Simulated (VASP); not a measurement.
The system is LiHg.

```xyz
2
Lattice="3.2870 0.0000 0.0000 0.0000 3.2870 0.0000 0.0000 0.0000 3.2870" Properties=species:S:1:pos:R:3 pbc="T T T"
Hg    1.6435    1.6435    1.6435
Li    0.0000    0.0000    0.0000
```

- Program: VASP 6.6.1
- Task: relaxation of cell and atoms
- Functional: PW91
- Potentials or basis: VASP PAW PBE potentials, release 64 (Hg, Li_sv)
- Cutoff: 600 eV
- k mesh: 8 × 8 × 8
- Occupations: fermi-dirac, width 0.05 eV
- Spin: no spin polarisation

At the start: pressure 2.2 GPa; volume 17.76 Å³/atom.

Task: How do energy, volume and symmetry change on relaxing?

Result: Over 4 steps the energy falls by 7.6 meV/atom and the volume is 18.89 Å³/atom (+6.4 %); space group Pm-3m (No. 221, to 0.05 Å).

The path:
```tsv
step	energy change (eV)	largest force (eV/Å)	pressure (GPa)	volume (Å³)
1	0.0000	0.0000	2.23	35.51
2	-0.0125	0.0000	0.86	36.80
3	-0.0151	0.0000	0.17	37.58
4	-0.0152	0.0000	-0.01	37.78
```

Final structure:
```yaml
crystal:
  lattice:
    - [3.35552, 0.00000, 0.00000]
    - [0.00000, 3.35552, 0.00000]
    - [0.00000, 0.00000, 3.35552]
  atoms:
    - { symbol: Hg, position: [0.50000, 0.50000, 0.50000] }
    - { symbol: Li, position: [0.00000, 0.00000, 0.00000] }
```

Caveat: the cutoff is under 1.25 times the usual one of these potentials, so pressure, stress and relaxed cells hold a basis-set (Pulay) error; the PAW data sets were made with another functional, which shifts forces and pressure a little.

Cost: the PW91 cell relaxation behind this (2 atoms in its input) needed 68 s of wall time on one MPI rank of Intel Xeon Platinum 8375C (Ice Lake). Command: `mpirun -np 1 vasp_std > vasp.out`. The host was shared with other jobs.
